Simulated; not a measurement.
Crystal: GdPd3.

```xyz
4
Lattice="4.0800 0.0000 0.0000 0.0000 4.0800 0.0000 0.0000 0.0000 4.0800" Properties=species:S:1:pos:R:3 pbc="T T T"
Gd    0.0000    0.0000    0.0000
Pd    2.0400    2.0400    0.0000
Pd    2.0400    0.0000    2.0400
Pd    0.0000    2.0400    2.0400
```

Base run:

```yaml
Program: an electronic-structure code
Functional: BLYP
Potentials_or_basis: built-in PAW
Cutoff: "420 eV (not typed: the program's choice for these potentials)"
k_mesh: 7 × 7 × 7
Occupations: fermi-dirac, width 0.05 eV
Spin: collinear spin, ferromagnetic start
Starting_moments: "[7.0, 0.0, 0.0, 0.0] μB"
```

Its results: band gap on the k mesh none (metal or under the smearing width); pressure 15.0 GPa; net moment 7.02 μB per cell; site moments Gd +6.91; Pd +0.01 μB.

Question: The run is repeated on the same cell with these changes: functional from BLYP to PBE; k mesh from 7 × 7 × 7 to 2 × 2 × 2. What comes out?

Answer: Band gap on the k mesh none (metal or under the smearing width); pressure 7.3 GPa; net moment 7.07 μB per cell; site moments Gd +6.91; Pd +0.03 μB.

Several settings changed at once, so the effect can't be laid on one alone.

Caveats: some runs use coarse meshes; spin-orbit coupling is left out, which moves the levels of the heavy elements; without U or exact exchange the f levels are misplaced, which can shift volumes; the PAW data sets come from PBE, with cores solved anew for the run's functional, which leaves a small shift of forces and pressure (some runs).

Wall time of the runs with 4 atoms in the input: PBE single point, 4.1 s; BLYP band structure, 25 s. They ran on 2 threads of Arm Neoverse N1. Launch command: `dft run input.yaml --threads 2 --pin off --max-ram 5120MiB --backend cpu --events-out ev --progress --plain --runs-dir out`. This isn't a like-for-like benchmark. The hosts were shared, so the times are rough. The program was a development build.
